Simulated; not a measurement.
# Electric field gradients in BaAlGeH

```xyz
4
Lattice="4.3448 0.0000 0.0000 -2.1724 3.7627 0.0000 0.0000 0.0000 5.2161" Properties=species:S:1:pos:R:3 pbc="T T T"
Ba    0.0000    0.0000    0.0000
Al    2.1724    1.2542    2.8141
Ge    0.0000    2.5085    2.3738
H     2.1724    1.2542    4.5395
```

Atom numbers follow the list: Ba1, Al2, Ge3, H4.

Structure: COD 4302558, as refined from experiment and not relaxed.

All numbers are computed: DFT, PBE, all-electron PAW with datasets made for the crystal, scalar-relativistic; DFT, PBE, PAW with the program's default frozen-core files, scalar-relativistic.

For the crystal-made all-electron datasets (AE datasets): a Γ-centred 8×8×6 k mesh, Fermi–Dirac smearing of 0.02 eV, cutoff 260 eV (chosen by the program for this cell), no spin polarisation. PAW takes a cutoff of 420 eV at this cell. The runs share mesh, smearing and spin set-up.

No spin–orbit coupling: at heavy atoms the gradients can be off by tens of per cent for that reason.

Vzz is the principal value of largest size of the traceless field-gradient tensor, in 10²¹ V/m², and η = (Vxx − Vyy)/Vzz with |Vzz| ≥ |Vyy| ≥ |Vxx|.

Task: Give the field gradient at each independent site.

Result: 
```
site  site symmetry  Vzz (η), AE datasets      Vzz (η), PAW
 Ba1            3m.       3.63 (η = 0.00)   3.63 (η = 0.00)
 Al2            3m.       0.78 (η = 0.00)   0.75 (η = 0.00)
 Ge3            3m.      -3.91 (η = 0.00)  -3.93 (η = 0.00)
  H4            3m.       0.48 (η = 0.00)   0.49 (η = 0.00)
```

Task: Taking Q(Al-27) = 0.147 b, what quadrupole coupling constant follows at Al2 from AE datasets?

Result: Cq = eQVzz/h = 24.180 MHz × 0.147 × (0.78) = 2.77 MHz.

Time and hardware: two timed runs behind this (inputs of 4 atoms) took 48 s of wall time each, on one thread (processor not recorded). The program was a development build.
